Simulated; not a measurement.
# Cr (Im-3m): a series of runs, part 2 of 2

Earlier steps stand in the parts before.

### 4 Elastic constants, LDA, collinear spin, ferromagnetic start

File input.yaml:

```yaml
crystal:
  lattice:
    - [-1.4844496776, 1.4844496776, 1.4844496776]
    - [1.4844496776, -1.4844496776, 1.4844496776]
    - [1.4844496776, 1.4844496776, -1.4844496776]
  atoms:
    - { symbol: Cr, position: [0.0, 0.0, 0.0], spin: 3.0 }
kpoints:
  mp_grid: { grid: [9, 9, 9] }
scf:
  occupations: { method: fermi_dirac, width: 0.05 }
hamiltonian:
  xc: lda
  pseudopotentials: { kind: all_electron, lapw: { basis_error: 0.001 } }
magnetization:
  spin_polarized: true
output:
  forces: true
  stress: true
elastic:
  mode: relaxed_ion
  stencil: two_point
```

Potentials or basis: all-electron LAPW, scalar-relativistic.

The run is started by

```sh
> dft run input.yaml --threads 2 --pin off --max-ram 6144MiB --backend cpu --events-out ev --progress --plain --runs-dir out
```

The program printed:

```text
Warning: RAYON_NUM_THREADS=2 ignored (pool sized by the plan → 2); use --threads N
LAPW: plane waves up to 8.834 Å⁻¹, error target 1.0e-3 eV per atom; small_component_spin mean_spin; Cr in spheres of 1.247 Å, 14 of its electrons in bands, Dirac shells [] (how accurate: hamiltonian.pseudopotentials.lapw.basis_error, Limitations)
Engine: dft, aarch64-unknown-linux-gnu
Pseudopotentials: kind: all_electron
Pseudopotential: Cr, LAPW, valence charge 14, lapw/all_electron/scalar/gaussian/Cr, Koelling and Harmon's equation, gaussian nucleus
Functional definition: SPW92
  exchange = slater_x
  correlation = pw_c
Crystal: 1 atoms, lattice volume = 13.084 Å³
Basis set: ecut = 297.3431555662708 eV, 141 PW (Γ), exchange–correlation at level 2
Bands: 13, of which v1, the nominal top of the filled ones, is band 7 counted from 1 (6 counted from 0)
Symmetry: 48 space group operations
Space group: Im-3m (ITA 229), of the structure as read, at distance tolerance 2.4e-5 Å
Magnetic group: BNS 229.140 (UNI 1642), of the structure as read, at distance tolerance 2.4e-5 Å
k-points: 35 of 729
Non-local potential: Cr, projectors of the file, none
Initial density: superposition of atomic densities (chi_scale 0.1, normalization cell)
Starting moments: Σ|m| = 3 μB on 1 of 1 site
Initial wavefunctions: plane waves of lowest kinetic energy (no species holds an atomic orbital)
[... 99 lines left out ...]
  k-point 1 ↑: bands = ["-54.2970", "-25.6734", "-25.6212", "-25.5971", "10.0073", "15.9551", "16.0842", "16.4318", "17.6623", "17.8374", "36.7560"]
  k-point 2 ↑: bands = ["-54.2580", "-25.8645", "-25.6824", "-25.5978", "11.2842", "15.5497", "15.8795", "17.2724", "17.5373", "17.8918", "33.2254"]
  k-point 34 ↓: bands = ["-54.0923", "-26.0411", "-26.0275", "-26.0275", "13.3598", "13.3616", "18.6957", "18.6957", "18.8884", "25.2272", "26.9430"]
--- Elastic constants: 2 strain directions × 2 members + reference (group order 48) ---
  dense FFT box of the reference and of every strained cell: 16×16×16
  strains applied: 11, 23; error gains: componentwise 1.00 (the most a stress slope's error grows in a printed constant), spectral 1.73 (1 for all six strains in a standard setting)
  C = ∂σ_k/∂η_j (tension-positive GPa; Voigt order 11 22 33 23 13 12):
       286.721     36.520     36.520      0.000      0.000      0.000
        36.520    286.721     36.520      0.000      0.000      0.000
        36.520     36.520    286.721      0.000      0.000      0.000
         0.000     -0.000      0.000     45.791     -0.000     -0.000
         0.000      0.000     -0.000      0.000     45.791     -0.000
        -0.000      0.000      0.000     -0.000     -0.000     45.791
  reference stress σ⁰ (GPa):     37.989     37.989     37.989     -0.000     -0.000     -0.000
  no Pulay correction (none for the plane-wave cutoff is built on LAPW): the batch's stresses and constants are at fixed plane waves
  C* (energy form; C + prestress term) asymmetry max|C*_kj − C*_jk| = 2.842e-14 GPa — a small one proves nothing (zero by symmetry where the batch's group is 432, −43m or m−3m); a large one is finite-difference/SCF noise where every solve meets its electron count
  moduli (Voigt/Reuss/Hill, GPa): K = 119.92/119.92/119.92   G = 77.51/61.35/69.43   E = 174.60   ν = 0.257
  mechanically stable: yes (min eigenvalue of sym C = 45.79 GPa)
  where every solve meets its electron count the energy-path curvature estimates C_jj along a normal strain and C_jj − ¼(σ⁰_aa + σ⁰_bb) along a shear (ab), closely only under elastic.basis: deformed
  strain η (Voigt 11):  stress-route row diagonal C_11 = 286.72 GPa, energy-path curvature d²(F+E_count)/dδ²/Ω₀ = 286.71 GPa
         δ    σ_11 (GPa)             F (eV)   n_scf  n_hpsi   n_pw
    -2.000e-3      37.4112      -28540.9264993       7   24445    160   relax 0 steps, max|allowed force component| 0.00e0 eV/Å
     2.000e-3      38.5581      -28540.9140901       7   24616    160   relax 0 steps, max|allowed force component| 0.00e0 eV/Å
  strain η (Voigt 23):  stress-route row diagonal C_44 = 45.79 GPa, energy-path curvature d²(F+E_count)/dδ²/Ω₀ = 26.79 GPa
         δ    σ_23 (GPa)             F (eV)   n_scf  n_hpsi   n_pw
    -2.000e-3      -0.0916      -28540.9203372       8   44974    160   relax 0 steps, max|allowed force component| 0.00e0 eV/Å
     2.000e-3       0.0916      -28540.9203372       8   44597    160   relax 0 steps, max|allowed force component| 0.00e0 eV/Å
```

elastic_members.tsv:

```text
[... 13 lines left out ...]
3	2.0000000000e-3	3.7988536516e1	3.7988660976e1	3.7988660976e1	9.1579838768e-2	-4.5598438916e-15	2.2234667357e-15	-2.8540920337e4	-2.8540916402e4	8	44597	160	0	0.0000000000e0	0.0000000000e0	nan	nan	nan	nan	nan	nan	nan	0.0000000000e0
```

It took 23 s on 2 threads of Arm Neoverse V1, shared host; peak memory 0.38 GiB.

Results:

- Free energy: -28540.9203 eV
- Pressure: -38.0 GPa
- Band gap on the k mesh: none (metal or under the smearing width)
- Net moment: 0.00 μB per cell
- Absolute moment: 0.00 μB per cell
- Elastic constants C11, C12, C44: 287, 37, 46 GPa
- Voigt bulk modulus: 120 GPa

Elastic tensor in Voigt notation (GPa, in the Cartesian axes of the cell as first typed):
```
287  37  37   0   0   0
 37 287  37   0   0   0
 37  37 287   0   0   0
  0   0   0  46   0   0
  0   0   0   0  46   0
  0   0   0   0   0  46
```

Caveat: the k mesh is thin for a metal, which can move the energy by tens of meV per atom; a metal's response needs a denser mesh; the cell is more than 3 GPa from zero pressure, which shifts response properties; the starting moments collapsed, and a magnetic state may lie lower; the pressure on the cell as given is tens of GPa; the program listed the state as in doubt; elastic constants of metals need much finer meshes, so these are rough.
